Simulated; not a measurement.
NaCNO, DFT, PBE, all-electron LAPW, scalar-relativistic, run on 1 thread of Arm Neoverse V1 on a shared host.

The cell is the one relaxed in the Materials Project (mp-546500), not relaxed further here; entries there can be hypothetical.

Command: `dft run input.yaml --threads 1 --pin off --max-ram 4096MiB --backend cpu --events-out ev --progress --plain --runs-dir out`

```yaml
crystal:
  lattice:
    - [1.8362941924, 1.0601849463, 5.064873833]
    - [-1.8362941924, 1.0601849463, 5.064873833]
    - [0.0, -2.1203698926, 5.064873833]
  atoms:
    - { symbol: Na, position: [0.50524, 0.50524, 0.50524] }
    - { symbol: C, position: [0.000782, 0.000782, 0.000782] }
    - { symbol: "N", position: [0.922202, 0.922202, 0.922202] }
    - { symbol: O, position: [0.081775, 0.081775, 0.081775] }
kpoints:
  mp_grid: { grid: [8, 8, 8] }
  band_path:
    path:
      - [0.0, 0.0, 0.0]
      - [-0.5, -0.5, -0.5]
      - [-0.5, -0.1958768811, -0.8041231189]
      - [-0.1958768811, 0.1958768811, -0.5]
      - [0.0, 0.0, -0.5]
      - [0.0, 0.0, 0.0]
      - [0.0, 0.3479384405, -0.3479384405]
      - [-0.3479384405, 0.0, -0.6520615595]
      - [-0.5, 0.0, -0.5]
    npoints: 5
scf:
  occupations: { method: fermi_dirac, width: 0.01 }
hamiltonian:
  xc: pbe
  pseudopotentials: { kind: all_electron, lapw: { basis_error: 0.001 } }
output:
  forces: true
  stress: true
  eigenvalues: true
```

How large is the problem that the program sets up?

65 irreducible k-points, 2999 plane waves at Γ, 20 bands.

Estimate the wall time and the peak memory.

3.1 min of wall time for 9 SCF iterations, with a peak of 2.8 GiB. Times on shared machines scatter by tens of per cent.

And the same cell and mesh by frozen-core PAW, asked for forces, stress, eigenvalues, efg and the same band path, on the same hardware?

9.6 s, peak memory 0.39 GiB.
